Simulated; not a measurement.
# BaO (Fm-3m): notebook, part 2 of 2

### 3 Phonons, LDA

File input.yaml:

```yaml
crystal:
  lattice:
    - [0.0, 2.75, 2.75]
    - [2.75, 0.0, 2.75]
    - [2.75, 2.75, 0.0]
  atoms:
    - { symbol: Ba, position: [0.0, 0.0, 0.0] }
    - { symbol: O, position: [0.5, 0.5, 0.5] }
hamiltonian:
  xc: lda
  pseudopotentials: { kind: paw }
kpoints:
  mp_grid: { grid: [6, 6, 6] }
scf:
  occupations: { method: fixed }
phonons:
  method: dfpt
  dielectric: true
  rigid_motions: translations
```

Potentials or basis: built-in PAW.

On the command line:

```
$ dft run input.yaml --threads 2 --pin off --max-ram 5632MiB --backend cpu --events-out ev --progress --plain --runs-dir out
```

Log:

```text
Warning: RAYON_NUM_THREADS=2 ignored (pool sized by the plan → 2); use --threads N
Engine: dft, x86_64-unknown-linux-gnu
Pseudopotentials: kind: paw
Pseudopotential: Ba, paw, valence charge 10, recommended cutoff 420 eV (normal), Ba.paw
Pseudopotential: O, paw, valence charge 6, recommended cutoff 420 eV (normal), O.paw
Functional definition: SPW92
  exchange = slater_x
  correlation = pw_c
Crystal: 2 atoms, lattice volume = 41.594 Å³
Basis set: ecut = 420 eV, 869 PW (Γ), exchange–correlation on 54×54×54 points (8 copies of the dense FFT grid, shifted against one another)
Bands: 12, of which v1, the nominal top of the filled ones, is band 8 counted from 1 (7 counted from 0)
Symmetry: 48 space group operations
k-points: 30 of 216 (irreducible under 8 space group operations, time reversal used)
Non-local potential: Ba, projectors of the file, l = 0: 3, l = 1: 2, l = 2: 2, l = 3: 2
Non-local potential: O, projectors of the file, l = 0: 2, l = 1: 2, l = 2: 1
PAW form: soft (Blöchl's): semilocal exchange-correlation on the pseudo side does not see the compensation charge
PAW frozen core: Ba, regenerated for the run's functional, and the local potential with it (the file was generated under x = pbe(κ = 0.804, μ = 0.2195149727645171), c = pbe(β = 0.06672455060314922))
PAW frozen core: O, regenerated for the run's functional, and the local potential with it (the file was generated under x = pbe(κ = 0.804, μ = 0.2195149727645171), c = pbe(β = 0.06672455060314922))
PAW one-centre angular grid: Ba, 194 points (default); XC on 64 Gauss nodes
PAW one-centre angular grid: O, 110 points (default); XC on 64 Gauss nodes
Initial density: superposition of atomic densities (neutral atoms: chi_scale 0, normalization atom), corrected by the library's trained network
Initial wavefunctions: pseudopotential atomic-orbital guess
Functional: x = slater, c = lda
SCF iter   1: F=—  HF=-6337.609118 eV  |F-HF|=—  |Δ(HF+E_count)|=         —  Δρ=1.45e-2  dr2=9.56e-2  ethr=1.77e-3  ⟨swp⟩=4.8  Hψ=2087  notcnv=0  defer=48
preconditioner: auto → none  [insulator: Δε(μ)=1.575 eV  Ē_g=13.090 eV  n_scr=14 (ndim 8)  ℏωp=21.5 eV  f_vac=0.000  ε∞_Penn≈3.7]
SCF iter   2: F=—  HF=-6337.613710 eV  |F-HF|=—  |Δ(HF+E_count)|=   4.59e-3  Δρ=1.79e-2  dr2=1.21e-1  ethr=5.98e-4  ⟨swp⟩=2.6  Hψ=894  notcnv=0  defer=55
SCF iter   3: F=—  HF=-6337.587951 eV  |F-HF|=—  |Δ(HF+E_count)|=   2.58e-2  Δρ=2.41e-3  dr2=1.07e-3  ethr=5.98e-4  ⟨swp⟩=2.5  Hψ=526  notcnv=0  defer=52
SCF iter   4: F=—  HF=-6337.587651 eV  |F-HF|=—  |Δ(HF+E_count)|=   3.00e-4  Δρ=4.60e-4  dr2=7.06e-5  ethr=6.69e-6  ⟨swp⟩=2.4  Hψ=523  notcnv=0  defer=57
SCF iter   5: F=—  HF=-6337.587638 eV  |F-HF|=—  |Δ(HF+E_count)|=   1.38e-5  Δρ=5.54e-5  dr2=8.97e-7  ethr=4.41e-7  ⟨swp⟩=2.1  Hψ=463  notcnv=0  defer=46
SCF iter   6: F=—  HF=-6337.587637 eV  |F-HF|=—  |Δ(HF+E_count)|=   2.63e-7  Δρ=5.50e-6  dr2=9.65e-9  ethr=5.60e-9  ⟨swp⟩=2.3  Hψ=589  notcnv=0  defer=42
SCF iter   7: F=—  HF=-6337.587637 eV  |F-HF|=—  |Δ(HF+E_count)|=  2.34e-10  Δρ=2.11e-6  dr2=2.11e-9  ethr=6.03e-11  ⟨swp⟩=2.0  Hψ=517  notcnv=0  defer=42
SCF iter   8: F=-6337.587637 eV  HF=-6337.587637 eV  |F-HF|=7.64e-11  |Δ(HF+E_count)|=  4.16e-10  Δρ=4.25e-7  dr2=8.42e-11  ethr=1.00e-12  ⟨swp⟩=8.7  Hψ=3164  notcnv=0
SCF 1 converged in 8 iterations: F = -6337.587637 eV  dr2 = 8.42e-11
NSCF: frozen V_eff on 2 k-points
DFPT response loops at Γ: preconditioner auto → none (the input reference at scf.mixing.eps_inf says where Resta's filter doesn't serve); β = 0.50; Broyden in place of MSR1
── the response to a field inside a basis, on 6×6×6 k-points: an SCF that follows is theirs, and a resumed run solves both again ──
Bands: 9, of which v1, the nominal top of the filled ones, is band 8 counted from 1 (7 counted from 0)
k-points: 28 of 216 (irreducible under 12 space group operations)
Initial density: handed on by an earlier stage of this run
Initial wavefunctions: pseudopotential atomic-orbital guess (no wavefunctions were taken with the density)
Eigensolver: Dense (28 Hₖ)
SCF iter   1: F=—  HF=-6337.591170 eV  |F-HF|=—  |Δ(HF+E_count)|=         —  Δρ=5.46e-4  dr2=1.99e-5  ethr=1.00e-1
preconditioner: auto → none  [insulator: Δε(μ)=2.138 eV  Ē_g=10.944 eV  n_scr=14 (ndim 8)  ℏωp=21.5 eV  f_vac=0.000  ε∞_Penn≈4.9]
SCF iter   2: F=—  HF=-6337.591166 eV  |F-HF|=—  |Δ(HF+E_count)|=   3.21e-6  Δρ=2.69e-4  dr2=1.56e-5  ethr=1.24e-7
SCF iter   3: F=—  HF=-6337.591167 eV  |F-HF|=—  |Δ(HF+E_count)|=   3.57e-7  Δρ=2.25e-4  dr2=1.33e-5  ethr=9.76e-8
SCF iter   4: F=-6337.591164 eV  HF=-6337.591164 eV  |F-HF|=6.84e-9  |Δ(HF+E_count)|=   2.81e-6  Δρ=1.79e-5  dr2=4.48e-8  ethr=8.30e-8
SCF 1 converged in 4 iterations: F = -6337.591164 eV  dr2 = 4.48e-8
DFPT response loops at Γ: mixed as the last ones told, above
SCF converged after 8 iterations
Free energy (F): -6337.587637 eV
Harris-Foulkes:  -6337.587637 eV  (|F-HF|=7.64e-11)
Internal energy: -6337.587637 eV  (E = F + TS)
E sigma→0 (E₀):  -6337.587637 eV
Fermi energy:    8.487460 eV
--- Per-component energies (eV) ---
  E_band       = -15.472743
  E_kinetic    = 343.880621
  E_local      = -554.706462  (includes V_loc(G=0)·N_el)
  E_nonlocal   = 110.042168
  E_hartree    = 195.753761
  E_xc         = -241.179195
  E_vxc        = -231.392790  (∫ρ·V_xc dr)
  E_paw        = -5204.325425  (= ΣΔE_a)
  E_vpaw       = -74.806441  (= ΣTr[D̂ρ^β])
  E_aug_tail   = 0.002448  (compensation charges beyond the density's cutoff)
  E_ewald      = -987.434990
  E_core_change = 0.379437  (= ΣΔE_core)
  E_smearing   = -0.000000  (= −TS)
  E_closure    = -0.000000  (closes the sum)
  Σ components = -6337.587637   (vs F -6337.587637, Δ=0.00e0)
--- Band table (eV; the first three rows and the last of 30) ---
  k-point 0: bands = ["-17.2613", "-6.2868", "-1.6662", "-1.6662", "-1.6662", "7.9577", "7.9577", "7.9577", "11.9328", "13.1557", "13.1557", "13.1557"]
  k-point 1: bands = ["-17.1924", "-6.4948", "-1.7246", "-1.6991", "-1.6991", "7.4283", "7.6472", "7.6472", "12.7356", "13.1369", "13.6306", "13.6306"]
  k-point 2: bands = ["-17.0489", "-6.9104", "-1.8309", "-1.7629", "-1.7629", "6.6590", "7.1164", "7.1164", "12.9497", "14.8312", "14.8312", "15.1499"]
  k-point 29: bands = ["-16.8932", "-6.6612", "-3.0801", "-2.5885", "-1.8767", "7.2946", "8.1855", "8.3533", "11.5864", "14.4357", "15.2944", "17.7579"]
--- Phonons (Γ-DFPT): 2 representative perturbations + reference, on 30 of 216 k-points (Σ response iterations 6) ---
  k mesh reduced under 8 symmetry operations, with k and −k counted as one. Each operation leaves every solved perturbation unchanged. A smaller set is not considered because the run solves the response to a homogeneous field
  ASR residual: 5.096e-4 → 0.000e0 eV/Å²; symmetrization residual: 1.929e-8 eV/Å²
  ASR residual per site (eV/Å²): 8.86e-6 5.10e-4
  Γ frequencies (cm⁻¹): 0.00 0.00 0.00 58.11 58.11 58.11
  ε∞ (high-frequency dielectric tensor):
        4.250785     0.000000    -0.000000
        0.000000     4.250785     0.000000
       -0.000000     0.000000     4.250785
  ε⁰ (static dielectric tensor: ions relaxed, cell fixed):
      190.278396     0.000000     0.000000
        0.000000   190.278396    -0.000000
        0.000000    -0.000000   190.278396
  ε⁰ − ε∞ (ionic part):
      186.027611     0.000000     0.000000
        0.000000   186.027611    -0.000000
        0.000000    -0.000000   186.027611
  softest optical mode at Γ: 58.11 cm⁻¹; the repairs (sum rule, projections) moved no ω² at Γ by more than (2.94 cm⁻¹)²
  Born effective charges Z* (e; rows j = field, columns β = displacement):
    site 0:
         2.75856    0.00000    0.00000
         0.00000    2.75856    0.00000
         0.00000   -0.00000    2.75856
    site 1:
        -2.75856   -0.00000   -0.00000
        -0.00000   -2.75856   -0.00000
        -0.00000    0.00000   -2.75856
  Z* charge neutrality: 2.586e-3 e pre-enforcement
  solved inside a basis spanned on kpoints, on 6×6×6 k-points, its susceptibility summed on 10×10×10: ε∞ is read to err by 1.2e-2, Z* by 1.3e-2 e (field_mesh: kpoints solves on kpoints); Z* is corrected for what the basis lacks
  optical modes at Γ without the LO–TO term, one row a degenerate level:
      ω (cm⁻¹)  modes    IR ((D/Å)²/amu)
         58.11      3            36.7550
  optical modes at Γ + LO–TO along q̂ = [1.0000, 0.0000, 0.0000]:
      ω (cm⁻¹)  modes    IR ((D/Å)²/amu)
         58.11      2            24.5033
        388.81      1            12.2517
  optical modes at Γ + LO–TO along q̂ = [0.0000, 1.0000, 0.0000]:
      ω (cm⁻¹)  modes    IR ((D/Å)²/amu)
         58.11      2            24.5033
        388.81      1            12.2517
  optical modes at Γ + LO–TO along q̂ = [0.0000, 0.0000, 1.0000]:
      ω (cm⁻¹)  modes    IR ((D/Å)²/amu)
         58.11      2            24.5033
        388.81      1            12.2517
```

optical_modes.tsv:

```text
# format = dft-optical-modes/1
# cell_volume_ang3 = 4.159375e1
[... 9 lines left out ...]
0e0	1e0	0e0	3.8880770039341724e2	1	1.225166861206529e1	3.874162333464571e-37	4.535816026608552e-19	-1.3440023912170567e-38	5.310471079006256e-1	-1.5735395322040892e-20	4.6625367553501494e-40
0e0	0e0	1e0	5.811318648132968e1	2	2.4503337224130576e1	5.310471079006255e-1	5.440261547073096e-19	1.5979986960130778e-19	5.310471079006255e-1	-1.1809537661864563e-16	2.626234717637872e-32
0e0	0e0	1e0	3.88807700393417e2	1	1.2251668612065279e1	3.204857206465202e-39	1.2701199574502407e-38	4.12544561317662e-20	5.033624284598584e-38	1.6349592100705237e-19	5.310471079006251e-1
```

It took 9.8 s on 2 threads of Intel Xeon Platinum 8259CL at 2.50GHz (Skylake/Cascade Lake), shared host; peak memory 0.45 GiB.

What came out:

```
Free energy                                             : -6337.5876 eV
Band gap on the k mesh                                  : 1.83 eV, direct
Electronic dielectric tensor (diagonal)                 : 4.25
Born charges (mean of the diagonal)                     : Ba +2.76; O -2.76 e
Highest phonon frequency at Γ, LO-TO splitting left out : 58 cm⁻¹
Static dielectric tensor (diagonal)                     : 190.28
```

Levels at points of the mesh, in eV from the valence-band top:
```
             k point  band 6  band 7  band 8  band 9  band 10  band 11
  (0.00, 0.00, 0.00)   -0.53   -0.53   -0.53    3.45     4.67     4.67
 (0.00, 0.00, -0.50)   -2.15   -1.60   -1.60    4.89     7.25     7.26
(0.00, -0.50, -0.50)   -0.26   -0.26    0.00    1.83     6.08     8.32
(-0.50, 0.00, -0.50)   -0.26   -0.26    0.00    1.83     6.08     8.32
```

Phonon frequencies in cm⁻¹ (negative: imaginary):
```csv
q point,frequencies
"(0.000, 0.000, 0.000)",0 0 0 58 58 58
```

Electronic dielectric tensor:
```
4.25 0.00 0.00
0.00 4.25 0.00
0.00 0.00 4.25
```

Born effective charge tensors (e):
atom 1, Ba
```
2.76 0.00 0.00
0.00 2.76 0.00
0.00 0.00 2.76
```
atom 2, O
```
-2.76  0.00  0.00
 0.00 -2.76  0.00
 0.00  0.00 -2.76
```

Static dielectric tensor, electrons and zone-centre modes:
```
190.28   0.00   0.00
  0.00 190.28   0.00
  0.00   0.00 190.28
```

Caveat: spin-orbit coupling is left out, which moves the levels of the heavy elements; the PAW data sets come from PBE, with cores solved anew for the run's functional, which leaves a small shift of forces and pressure.

### 4 Elastic constants, LDA

Edit input.yaml of step 3 so:

```diff
@@ -15,5 +15,7 @@
   occupations: { method: fixed }
-phonons:
-  method: dfpt
-  dielectric: true
-  rigid_motions: translations
+output:
+  forces: true
+  stress: true
+elastic:
+  mode: relaxed_ion
+  stencil: two_point
```

On the command line:

```
$ dft run input.yaml --threads 2 --pin off --max-ram 5632MiB --backend cpu --events-out ev --progress --plain --runs-dir out
```

Wall time 3.2 s (2 threads of Intel Xeon Platinum 8259CL at 2.50GHz (Skylake/Cascade Lake), shared host); peak memory 0.38 GiB.

Results (log left out):

| Quantity | Value |
| --- | --- |
| Free energy | -6337.5876 eV |
| Pressure | -2.9 GPa |
| Band gap on the k mesh | 1.83 eV, direct |
| Elastic constants C11, C12, C44 | 125, 46, 36 GPa |
| Voigt bulk modulus | 72 GPa |

Levels at points of the mesh, in eV from the valence-band top:
```
             k point  band 4  band 5  band 6  band 7  band 8  band 9  band 10  band 11  band 12
  (0.00, 0.00, 0.00)  -10.15  -10.15   -0.53   -0.53   -0.53    3.45     4.67     4.67     4.67
 (0.00, 0.00, -0.50)  -10.28  -10.28   -2.15   -1.60   -1.60    4.89     7.25     7.26     7.26
(0.00, -0.50, -0.50)  -10.80  -10.80   -0.26   -0.26    0.00    1.83     6.08     8.32     9.10
```

Elastic tensor in Voigt notation (GPa, in the Cartesian axes of the cell as first typed):
```
125  46  46   0   0   0
 46 125  46   0   0   0
 46  46 125   0   0   0
  0   0   0  36   0   0
  0   0   0   0  36   0
  0   0   0   0   0  36
```

Caveat: the pressure holds a Pulay correction of +0.4 GPa for the finite cutoff; spin-orbit coupling is left out, which moves the levels of the heavy elements; the PAW data sets come from PBE, with cores solved anew for the run's functional, which leaves a small shift of forces and pressure. A k mesh can miss the band edges.

### 5 The runs side by side

| task | level | k mesh | cutoff (eV) | smearing | points for each segment of the path | atoms under strain | gap on the mesh (eV) | pressure (GPa) |
| --- | --- | --- | --- | --- | --- | --- | --- | --- |
| band structure | r2SCAN | 8 × 8 × 8 | 500 | fermi-dirac 0.05 eV | 14 | - | 2.29 | 1.9 |
| phonons | LDA | 6 × 6 × 6 | 420 | fixed | - | - | 1.83 | - |
| elastic constants | LDA | 6 × 6 × 6 | 420 | fixed | - | relaxed | 1.83 | -2.9 |

Alike in all rows: potentials or basis built-in PAW; no spin polarisation; cell as given.

On the cell as given the gap runs from 1.83 eV (LDA) to 2.29 eV (r2SCAN); the meshes differ, which moves gaps too.

Caveats: spin-orbit coupling is left out, which moves the levels of the heavy elements; the PAW data sets come from PBE, with cores solved anew for the run's functional, which leaves a small shift of forces and pressure.

Absolute energies hang on the potentials; compare differences alone.
